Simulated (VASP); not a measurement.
# V4O in VASP: notebook

The runs below take V4O through single point, with PBE.

Everything below comes from runs of VASP 6.6.1. Logs are shortened: lines on timing, memory, paths and dates and some standing lists are left out, and cuts for length are marked.

## (1) The cell of the first run

The cell holds a slab with vacuum, 5 atoms: a = 2.997 Å, b = 2.997 Å, c = 21.333 Å, α = 90.00°, β = 90.00°, γ = 90.00°.

## (2) Single point, PBE (O at 3/8 of the diagonal of the surface cell, 3.25 Å above the top plane)

INCAR reads:

```
ALGO = Fast
DIPOL = 0.5 0.5 0.341
EDIFF = 1E-6
ENCUT = 520
GGA = PE
IDIPOL = 3
ISIF = 2
ISMEAR = 0
LASPH = True
LCHARG = True
LDIPOL = True
LELF = True
LREAL = False
LVACPOTAV = True
LVHAR = True
LWAVE = False
NBANDS = 37
NELM = 60
PREC = Accurate
SIGMA = 0.1
```

KPOINTS reads:

```
k-points
0
Gamma
  9 9 1
```

POSCAR reads:

```
V4O
1.0
    2.9971751491      0.0000000000      0.0000000000
    0.0000000000      2.9971751491      0.0000000000
    0.0000000000      0.0000000000     21.3333819395
V O
4 1
Direct
    0.5000000000      0.5000000000      0.1874995728
    0.0000000000      0.0000000000      0.2577457053
    0.5000000000      0.5000000000      0.3267158760
    0.0000000000      0.0000000000      0.3906263884
    0.3750000000      0.3750000000      0.5429697913
```

Potentials or basis: VASP PAW PBE potentials, release 64 (V_sv, O).

On the command line:

```bash
$ cat potpaw_PBE.64/V_sv/POTCAR potpaw_PBE.64/O/POTCAR > POTCAR
$ mpirun -np 1 vasp_std > vasp.out
```

OUTCAR:

```text
EDIFF = 1E-6
   ENCUT = 520
   GGA = PE
   ISIF = 2
   ISMEAR = 0
   LASPH = True
   LREAL = False
   NELM = 60
   PREC = Accurate

 ion  position               nearest neighbor table
   1  0.500  0.500  0.187-   2 2.60   2 2.60   2 2.60   2 2.60
   2  0.000  0.000  0.258-   3 2.58   3 2.58   3 2.58   3 2.58   1 2.60   1 2.60   1 2.60   1 2.60
                             4 2.83
   3  0.500  0.500  0.327-   4 2.52   4 2.52   4 2.52   4 2.52   2 2.58   2 2.58   2 2.58   2 2.58

   4  0.000  0.000  0.391-   3 2.52   3 2.52   3 2.52   3 2.52   2 2.83
   5  0.375  0.375  0.543-

  LATTYP: Found a simple tetragonal cell.
 ALAT       =     2.9971751491
 C/A-ratio  =     7.1178295823

  Lattice vectors:

 A1 = (   2.9971751491,   0.0000000000,   0.0000000000)
 A2 = (   0.0000000000,   2.9971751491,   0.0000000000)
 A3 = (   0.0000000000,   0.0000000000,  21.3333819395)

Analysis of symmetry for initial positions (statically):
=====================================================================
 Subroutine PRICEL returns:
 Original cell was already a primitive cell.

 Routine SETGRP: Setting up the symmetry group for a
 simple tetragonal supercell.

 Subroutine GETGRP returns: Found  2 space group operations
 (whereof  2 operations were pure point group operations)
 out of a pool of 16 trial point group operations.

The static configuration has the point symmetry C_1h.

Analysis of symmetry for dynamics (positions and initial velocities):
=====================================================================
 Subroutine PRICEL returns:
 Original cell was already a primitive cell.

 Routine SETGRP: Setting up the symmetry group for a
 simple tetragonal supercell.

 Subroutine GETGRP returns: Found  2 space group operations
 (whereof  2 operations were pure point group operations)
 out of a pool of 16 trial point group operations.

The dynamic configuration has the point symmetry C_1h.

 Subroutine INISYM returns: Found  2 space group operations
 (whereof  2 operations are pure point group operations),
 and found     1 'primitive' translations

----------------------------------------------------------------------------------------

                                     Primitive cell

  volume of cell :     191.6390

[... 99 lines left out ...]
   ISIF   =      2    stress and relaxation
   ISYM   =      2    0-nonsym 1-usesym 2-fastsym
   POTIM  = 0.5000    time-step for ionic-motion
   TEBEG  =    0.0;   TEEND  =   0.0 temperature during run
   PSTRESS=    0.0 pullay stress
   NELECT =      58.0000    total number of electrons
   NUPDOWN=      -1.0000    fix difference up-down
   EMIN   =  10.00;   EMAX   =-10.00  energy-range for DOS
   EFERMI =   0.00;   METHOD = LEGACY
   ISMEAR =     0;   SIGMA  =   0.10  broadening in eV -4-tet -1-fermi 0-gaus
   EFERMI_NEDOS =   21; number of points for ismear=-14 and -15
   IALGO  =     68    algorithm
   IMIX   =      4    mixing-type and parameters
     AMIX     =   0.40;   BMIX     =  1.00
     AMIX_MAG =   1.60;   BMIX_MAG =  1.00
  volume/ion in A,a.u.               =      38.33       258.65
  Fermi-wavevector in a.u.,A,eV,Ry     =   1.099148  2.077089 16.437557  1.208126
  Thomas-Fermi vector in A             =   2.235538
   LORBIT       =      0    0 simple, 1 ext, 2 COOP (PROOUT), +10 PAW based schemes
   GGA     = PE    functional components
   LHFCALC =     F    Hartree Fock is set to
   AEXX    =    0.0000 exact exchange contribution
   IVDW    =     0    specifies the selected vdW correction
   LEPSILON=     F    determine dielectric tensor
   LRPA    =     F    only Hartree local field effects (RPA)
 non-spin polarized calculation
 RMM-DIIS sequential band-by-band and
 Gauss-broadening in eV      SIGMA  =   0.10
  energy-cutoff  :      520.00
  volume of cell :      191.64
 maximum number of plane-waves:      5215
 NGX is ok and might be reduce to    24
   NGX = 11   NGY = 11   NGZ = 79

 dipolmoment           0.000000      0.000000     -0.028771 electrons x Angstroem

 number of electron      57.9999986 magnetization

 dipolmoment           0.000000      0.000000      0.269991 electrons x Angstroem

 Free energy of the ion-electron system (eV)
  ---------------------------------------------------
  ext. energy  EPLUGINS =         0.00000000
  ---------------------------------------------------
  free energy    TOTEN  =       -34.82009170 eV

  energy without entropy =      -34.76666592  energy(sigma->0) =      -34.79337881

 E-fermi :  -1.3572     XC(G=0):  -5.4265

 val. band max:       -1.3625062975   @ k =   0.4444   0.0000   0.0000
 cond. band min:      -1.3487307201   @ k =   0.0000   0.0000   0.0000
 fundamental gap:      0.0137755774
 Fermi energy:        -1.3571968210

 k-point     1 :       0.0000    0.0000    0.0000
  band No.  band energies     occupation
      1     -65.6850      2.00000
      2     -65.6654      2.00000
      3     -65.2294      2.00000
      4     -64.9858      2.00000
      5     -39.6369      2.00000
      6     -39.5755      2.00000
[... 949 lines left out ...]
     36       1.0467      0.00000
     37       1.2295      0.00000

 [... further k-points ...]

------------------------ aborting loop because EDIFF is reached ----------------------------------------

  FORCE on cell =-STRESS in cart. coord.  units (eV):
  Direction    XX          YY          ZZ          XY          YZ          ZX
  --------------------------------------------------------------------------------------
  -------------------------------------------------------------------------------------
  Total       -5.1266608     -5.1266608     -3.4002400      0.0071400     -0.1270118     -0.1270117
  in kB      -42.8608923    -42.8608923    -28.4273388      0.0596936     -1.0618682     -1.0618676
  external PRESSURE =     -38.0497078 kB  Pullay stress =       0.0000000 kB

 VOLUME and BASIS-vectors are now :
 -----------------------------------------------------------------------------
  energy-cutoff  :      520.00
  volume of cell :      191.64
      direct lattice vectors                 reciprocal lattice vectors
     2.997175149  0.000000000  0.000000000     0.333647501  0.000000000  0.000000000
     0.000000000  2.997175149  0.000000000     0.000000000  0.333647501  0.000000000
     0.000000000  0.000000000 21.333381940     0.000000000  0.000000000  0.046874893

 POSITION                                       TOTAL-FORCE (eV/Angst)
 -----------------------------------------------------------------------------------
      1.49859      1.49859      4.00000        -0.000328     -0.000328      0.542256
      0.00000      0.00000      5.49859         0.000348      0.000348     -0.599762
      1.49859      1.49859      6.96995        -0.015523     -0.015523     -0.246361
      0.00000      0.00000      8.33338         0.061239      0.061239      1.245747
      1.12394      1.12394     11.58338        -0.045736     -0.045736     -0.941880
 -----------------------------------------------------------------------------------
    total drift:                               -0.000017     -0.000017     -0.000806

  FREE ENERGIE OF THE ION-ELECTRON SYSTEM (eV)
  ---------------------------------------------------
  free  energy   TOTEN  =       -34.8200916987 eV

  energy  without entropy=      -34.7666659195  energy(sigma->0) =      -34.79337881

 vacuum level on the upper side and lower side of the slab         8.007         2.566
```

Wall time 7.7 min (1 thread of Intel Xeon Platinum 8488C (Sapphire Rapids), shared host); peak memory 0.37 GiB.

What came out:

```
Free energy                     : -34.8201 eV
Largest force                   : 1.249 eV/Å
Band gap on the k mesh          : none (metal or under the smearing width)
Work function of the upper face : 9.36 eV
Work function of the lower face : 3.92 eV
```

Forces in eV/Å, atoms in the order of the input:
```
V    0.000  0.000  0.542
V    0.000  0.000 -0.600
V   -0.016 -0.016 -0.246
V    0.061  0.061  1.246
O   -0.046 -0.046 -0.942
```

Caveat: the run has no spin polarisation; semilocal functionals often make such compounds metallic where correlation or magnetic order opens a gap, which also shifts bond lengths.

## (3) Single point, PBE (O at 3/8 of the diagonal of the surface cell, 1.37 Å above the top plane)

INCAR reads:

```
SYSTEM = V4O
  PREC = Accurate
  ENCUT = 520
  EDIFF = 1E-6
  ISMEAR = 0
  SIGMA = 0.1
  LREAL = .FALSE.
  LASPH = .TRUE.
  NELM = 60
  ALGO = Fast
  ISIF = 2
  LWAVE = .FALSE.
  LCHARG = .FALSE.
  LDIPOL = .TRUE.
  IDIPOL = 3
  DIPOL = 0.5 0.5 0.323
  GGA = PE
  NBANDS = 37
```

KPOINTS reads:

```
Automatic mesh
0
G
  9 9 1
  0 0 0
```

Changes to POSCAR since step 2:

```diff
@@ -12,2 +12,2 @@
     0.0000000000      0.0000000000      0.3906263884
-    0.3750000000      0.3750000000      0.5429697913
+    0.3750000000      0.3750000000      0.4548449921
```

Potentials or basis: VASP PAW PBE potentials, release 64 (V_sv, O).

On the command line:

```bash
$ cat potpaw_PBE.64/V_sv/POTCAR potpaw_PBE.64/O/POTCAR > POTCAR
$ mpirun -np 1 vasp_std > vasp.out
```

OUTCAR:

```text
SYSTEM = V4O
   PREC = Accurate
   ENCUT = 520
   EDIFF = 1E-6
   ISMEAR = 0
   LREAL = .FALSE.
   LASPH = .TRUE.
   NELM = 60
   ISIF = 2
   GGA = PE

 ion  position               nearest neighbor table
   1  0.500  0.500  0.187-   2 2.60   2 2.60   2 2.60   2 2.60
   2  0.000  0.000  0.258-   3 2.58   3 2.58   3 2.58   3 2.58   1 2.60   1 2.60   1 2.60   1 2.60
                             4 2.83
   3  0.500  0.500  0.327-   4 2.52   4 2.52   4 2.52   4 2.52   2 2.58   2 2.58   2 2.58   2 2.58

   4  0.000  0.000  0.391-   5 2.10   3 2.52   3 2.52   3 2.52   3 2.52   2 2.83
   5  0.375  0.375  0.455-   4 2.10

  LATTYP: Found a simple tetragonal cell.
 ALAT       =     2.9971751491
 C/A-ratio  =     7.1178295823

  Lattice vectors:

 A1 = (   2.9971751491,   0.0000000000,   0.0000000000)
 A2 = (   0.0000000000,   2.9971751491,   0.0000000000)
 A3 = (   0.0000000000,   0.0000000000,  21.3333819395)

Analysis of symmetry for initial positions (statically):
=====================================================================
 Subroutine PRICEL returns:
[... 188 lines left out ...]
 Fermi energy:        -0.8533146491

 k-point     1 :       0.0000    0.0000    0.0000
  band No.  band energies     occupation
      1     -65.4443      2.00000
      2     -65.1988      2.00000
      3     -64.7494      2.00000
      4     -64.5129      2.00000
      5     -39.2793      2.00000
      6     -39.2662      2.00000
[... 949 lines left out ...]
     36       1.5799      0.00000
     37       1.7431      0.00000

 [... further k-points ...]

------------------------ aborting loop because EDIFF is reached ----------------------------------------

 vacuum level on the upper side and lower side of the slab       (xc-potential included)         1.533        -1.949

  FORCE on cell =-STRESS in cart. coord.  units (eV):
  Direction    XX          YY          ZZ          XY          YZ          ZX
  --------------------------------------------------------------------------------------
  -------------------------------------------------------------------------------------
  Total       -4.7968703     -4.7968703     -7.7322941      0.1252611     -0.5906124     -0.5906135
  in kB      -40.1037145    -40.1037145    -64.6450081      1.0472316     -4.9377510     -4.9377600
  external PRESSURE =     -48.2841457 kB  Pullay stress =       0.0000000 kB

 VOLUME and BASIS-vectors are now :
 -----------------------------------------------------------------------------
  energy-cutoff  :      520.00
  volume of cell :      191.64
      direct lattice vectors                 reciprocal lattice vectors
     2.997175149  0.000000000  0.000000000     0.333647501  0.000000000  0.000000000
     0.000000000  2.997175149  0.000000000     0.000000000  0.333647501  0.000000000
     0.000000000  0.000000000 21.333381940     0.000000000  0.000000000  0.046874893

 POSITION                                       TOTAL-FORCE (eV/Angst)
 -----------------------------------------------------------------------------------
      1.49859      1.49859      4.00000         0.069167      0.069167      0.694268
      0.00000      0.00000      5.49859         0.071305      0.071305     -0.636371
      1.49859      1.49859      6.96995        -0.433757     -0.433757     -0.141928
      0.00000      0.00000      8.33338         0.789403      0.789403      4.973219
      1.12394      1.12394      9.70338        -0.496119     -0.496119     -4.889188
 -----------------------------------------------------------------------------------
    total drift:                                0.000013      0.000013     -0.000481

  FREE ENERGIE OF THE ION-ELECTRON SYSTEM (eV)
  ---------------------------------------------------
  free  energy   TOTEN  =       -40.2919850668 eV

  energy  without entropy=      -40.2575377772  energy(sigma->0) =      -40.27476142

 vacuum level on the upper side and lower side of the slab         6.472         2.903
```

OSZICAR:

```text
N       E                     dE             d eps       ncg     rms          rms(c)
DAV:   1     0.759193388850E+03    0.75919E+03   -0.36238E+04  2298   0.146E+03
DAV:   2     0.357228421440E+01   -0.75562E+03   -0.74003E+03  1936   0.490E+02
DAV:   3    -0.488547449534E+02   -0.52427E+02   -0.51044E+02  2514   0.121E+02
[... 23 lines left out ...]
RMM:  27    -0.402919712174E+02   -0.94421E-05   -0.82854E-06  1843   0.843E-03    0.336E-03
RMM:  28    -0.402919762745E+02   -0.50572E-05   -0.33089E-06  1630   0.450E-03    0.947E-04
RMM:  29    -0.402919805293E+02   -0.42548E-05   -0.14878E-06  1487   0.296E-03    0.179E-03
RMM:  30    -0.402919826496E+02   -0.21203E-05   -0.71337E-07  1251   0.257E-03    0.106E-03
RMM:  31    -0.402919844662E+02   -0.18165E-05   -0.40332E-07  1295   0.212E-03    0.466E-04
RMM:  32    -0.402919850668E+02   -0.60059E-06   -0.16180E-07   914   0.121E-03
   1 F= -.40291985E+02 E0= -.40274761E+02  d E =-.344473E-01
```

stdout:

```text
POSCAR found type information on POSCAR V O
 POSCAR found :  2 types and       5 ions
 scaLAPACK will be used
 LDA part: xc-table for (Slater+PW92), standard interpolation
 POSCAR, INCAR and KPOINTS ok, starting setup
 FFT: planning ... GRIDC
 FFT: planning ... GRID_SOFT
 FFT: planning ... GRID
 WAVECAR not read
 entering main loop
```

Wall time 5.8 min (1 thread of Intel Xeon Platinum 8488C (Sapphire Rapids), shared host); peak memory 0.38 GiB.

What came out:

* Free energy: -40.2920 eV
* Largest force: 5.097 eV/Å
* Band gap on the k mesh: none (metal or under the smearing width)

Forces in eV/Å, atoms in the order of the input:
```
V    0.069  0.069  0.694
V    0.071  0.071 -0.636
V   -0.434 -0.434 -0.142
V    0.789  0.789  4.973
O   -0.496 -0.496 -4.889
```

Caveat: the run has no spin polarisation; semilocal functionals often make such compounds metallic where correlation or magnetic order opens a gap, which also shifts bond lengths.
